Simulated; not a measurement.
## Ti₅Ge₃, one structure, two calculations

Cell: a structure deposited in the COD, its atoms then relaxed with PBE in this cell.

Space group P6_3/mcm (No. 193); a = 7.5370, c = 5.2230 Å, γ = 120.00°.

| site | Wyckoff | site symmetry | x | y | z |
| --- | --- | --- | --- | --- | --- |
| Ti1 | 4d | 3.2 | 0.3333 | 0.6667 | 0.0000 |
| Ti5 | 6g | m2m | 0.2498 | 0.0000 | 0.2500 |
| Ge | 6g | m2m | 0.6102 | 0.0000 | 0.2500 |

One atom of each set is listed.

First run. Computed with an electronic-structure code: DFT, PBE, plane waves and PAW, scalar-relativistic, 420 eV cutoff, Γ-centred 6×6×7 k-points, Fermi–Dirac smearing 0.05 eV.

| site | V_zz (10²¹ V/m²) | η |
| --- | --- | --- |
| Ti1 | -1.73 | 0.00 |
| Ti5 | -3.88 | 0.09 |
| Ge | 7.87 | 0.65 |

Second run. The same atoms and settings, except that the functional is LDA.

**Question.** What does the second run give?

**Answer.** 

| site | V_zz | η | change of V_zz |
| --- | --- | --- | --- |
| Ti1 | -1.75 | 0.00 | -0.02 |
| Ti5 | -3.86 | 0.10 | +0.02 |
| Ge | 7.92 | 0.65 | +0.05 |

The largest change of V_zz is on Ge, from 7.87 to 7.92. In per cent, |V_zz| changes by -1 on Ti, +1 on Ge (all sites that start above 2).

With no gap above 0.1 eV, as in a metal, the gradients converge slowly in k; expect changes of a tenth or more on a denser mesh.
For the second run: At this cell the LDA pressure is -7 GPa, so with LDA the cell would shrink if it were relaxed.

Timing: of two timed runs behind this (inputs of 16 atoms), the shorter needed 16 s of wall time and the longer 46 s, on 4 threads of Intel Xeon Platinum 8375C (Ice Lake). Launch command: `dft run input.yaml --threads 4 --pin off --max-ram 8192MiB --backend cpu --events-out ev --progress --plain --runs-dir out`. The hosts were shared, so the times are rough. The program was a development build.
